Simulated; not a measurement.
All numbers below come from DFT PBE, scalar-relativistic, plane waves, PAW. Settings: cutoff 420 eV, Γ-centred meshes spaced at most about 0.3 Å⁻¹, and about 0.25 Å⁻¹ or finer for metals (2π included), Gaussian smearing. No spin polarisation in the final relaxations.

All energies are static (0 K, no zero-point motion).

Two relaxed structures of Pd3S:

A.

```cif
data_structure
_symmetry_space_group_name_H-M 'P6/mmm'
_symmetry_Int_Tables_number 191
_cell_length_a 4.6824
_cell_length_b 4.6824
_cell_length_c 4.3772
_cell_angle_alpha 90.000
_cell_angle_beta 90.000
_cell_angle_gamma 120.000
_cell_volume 83.11
loop_
_atom_site_label
_atom_site_type_symbol
_atom_site_symmetry_multiplicity
_atom_site_Wyckoff_symbol
_atom_site_fract_x
_atom_site_fract_y
_atom_site_fract_z
_atom_site_occupancy
Pd1 Pd 2 d 0.33333 0.66667 0.50000 1
Pd2 Pd 1 b 0.00000 0.00000 0.50000 1
S1 S 1 a 0.00000 0.00000 0.00000 1
```

B.

```cif
data_structure
_symmetry_space_group_name_H-M 'R-3m:H'
_symmetry_Int_Tables_number 166
_cell_length_a 5.4853
_cell_length_b 5.4853
_cell_length_c 7.1023
_cell_angle_alpha 90.000
_cell_angle_beta 90.000
_cell_angle_gamma 120.000
_cell_volume 185.07
loop_
_atom_site_label
_atom_site_type_symbol
_atom_site_symmetry_multiplicity
_atom_site_Wyckoff_symbol
_atom_site_fract_x
_atom_site_fract_y
_atom_site_fract_z
_atom_site_occupancy
Pd1 Pd 9 e 0.16667 0.33333 0.33333 1
S1 S 3 a 0.00000 0.00000 0.00000 1
```

Question: Which would you expect to be lower, and how large is the difference?

Answer: B is lower, by 273 meV/atom. A has space group P6/mmm (No. 191), 20.8 Å³/atom and no gap on its mesh; B has Pd and S ordered on fcc sites, space group R-3m (No. 166), 15.4 Å³/atom and no gap. Counting Pd atoms around S (those within 1.25 times the shortest such distance or 1.15 times the sum of covalent radii), A has S 2 and B has S 12. The denser one is the lower, and pressure would at first widen the difference. Even the lower one lies +0.22 eV/atom against the reference forms of the elements (uncorrected), so neither is stable at this level. Both come from invented guesses. A third cell relaxed alike, in Cmcm (a Materials Project cell), lies 0.44 eV/atom below the lower of the two.

A magnetic state wasn't ruled out in cells without spin, among them P6/mmm. Cells relaxed within their symmetry can be saddle points.

Run times: 3 of the runs behind this (PBE cell relaxation; inputs of 4 to 8 atoms) took 2.1 to 5.6 min of wall time each, on one thread of Intel Xeon Platinum 8259CL (Skylake/Cascade Lake). Launch command: `dft run input.yaml --threads 1 --pin off --max-ram 2560MiB --backend cpu --events-out ev --progress --plain --runs-dir out`. The hosts were shared, so the times are rough. The program was a development build.
